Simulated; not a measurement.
MoPt:

```
Pt Mo
1.0
     2.82147    0.00000    0.00000
    -1.41074    2.44347    0.00000
     0.00000    0.00000    4.52709
Pt Mo
1 1
Direct
  0.33333 0.66667 0.50000
  0.66667 0.33333 0.00000
```

The cell comes from a database or a generator and needn't be the stable form of this composition.

- Program: an electronic-structure code
- Task: relaxation of cell and atoms
- Functional: PBEsol0
- Potentials or basis: built-in PAW
- Cutoff: 420 eV (not typed: the program's choice for these potentials)
- k mesh: 6 × 6 × 3
- Occupations: fermi-dirac, width 0.05 eV
- Spin: no spin polarisation

At the start: volume 15.61 Å³/atom.

Question: Where does the relaxation end?

Answer: It ends after 5 steps and the volume is 14.73 Å³/atom (-5.6 %); space group P-6m2 (No. 187, to 0.05 Å).

The path:
| step | energy change (eV) | largest force (eV/Å) | volume (Å³) |
| --- | --- | --- | --- |
| 1 | 0.0000 | 0.0000 | 31.21 |
| 2 | -0.0956 | 0.0000 | 29.71 |
| 3 | -0.0980 | 0.0000 | 29.42 |
| 4 | -0.0981 | 0.0000 | 29.45 |
| 5 | -0.0975 | 0.0000 | 29.45 |

Final structure:
```
Pt Mo
1.0
     2.76163    0.00000    0.00000
    -1.38082    2.39164    0.00000
     0.00000    0.00000    4.45895
Pt Mo
1 1
Direct
  0.33333 0.66667 0.50000
  0.66667 0.33333 0.00000
```

Caveat: the k mesh is coarse (spacing up to 0.46 Å⁻¹), so the values aren't converged, least of all with exact exchange; the plane-wave basis is chosen anew once the cell has moved, so the energies of steps on either side of that aren't comparable; the PAW data sets come from PBE, with cores solved anew for the run's functional, which leaves a small shift of forces and pressure.

The PBEsol0 cell relaxation behind this (2 atoms in its input) needed 65 s of wall time on one NVIDIA H100 GPU, with 2 threads of AMD EPYC 7R13 (Zen 3). The host was shared with other jobs. The program was a development build.
